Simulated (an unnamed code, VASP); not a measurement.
# One calculation of Cr, two programs

```
Cr
1.0
    -1.42392    1.42392    1.42392
     1.42392   -1.42392    1.42392
     1.42392    1.42392   -1.42392
Cr
1
Cartesian
  0.0000 0.0000 0.0000
```

Alike in both runs: functional PBE; k mesh 20 × 20 × 20; occupations gaussian, width 0.1 eV; no spin polarisation.

The unnamed code relaxed the structure, and its values are those at the end. VASP's run is a single point on that final structure, the one shown.

|  | VASP | unnamed code |
| --- | --- | --- |
| version | VASP 6.6.1 | unnamed code |
| potentials or method | VASP PAW PBE potentials, release 64 (Cr_pv) | scalar-relativistic, plane waves, PAW |
| plane-wave cutoff (eV) | 520 | 420 |
| valence electrons in the cell | 12 | 14 |

|  | VASP | unnamed code | unnamed code less VASP |
| --- | --- | --- | --- |
| gap on the k mesh at the Fermi level (eV) | none | none | - |
| pressure (GPa) | -1.1 | 0.0 | +1.14 |

A gap of «none» marks a metal or a gap that the smearing closes. The two sets of potentials don't hold the same shells in valence.

Caveats: the run has no spin polarisation. Spin polarisation is off, so any magnetic state and its effect on volume and gap are missing.

How long it took:

|  | unnamed code | VASP |
| --- | --- | --- |
| wall time | 1.6 s | not given |
| run on | 4 threads | 1 core |
| processor | Intel Xeon 6975P-C (Granite Rapids) | Intel Xeon Platinum 8375C (Ice Lake) |
| launch command | `dft run input.yaml --threads 4 --pin off --max-ram 8192MiB --backend cpu --events-out ev --progress --plain --runs-dir out` | `mpirun -np 1 vasp_std > vasp.out` |

Each run was timed once on a shared host, so it is rough. The unnamed code's time covers its whole relaxation, of 4 steps. The unnamed code was a development build.
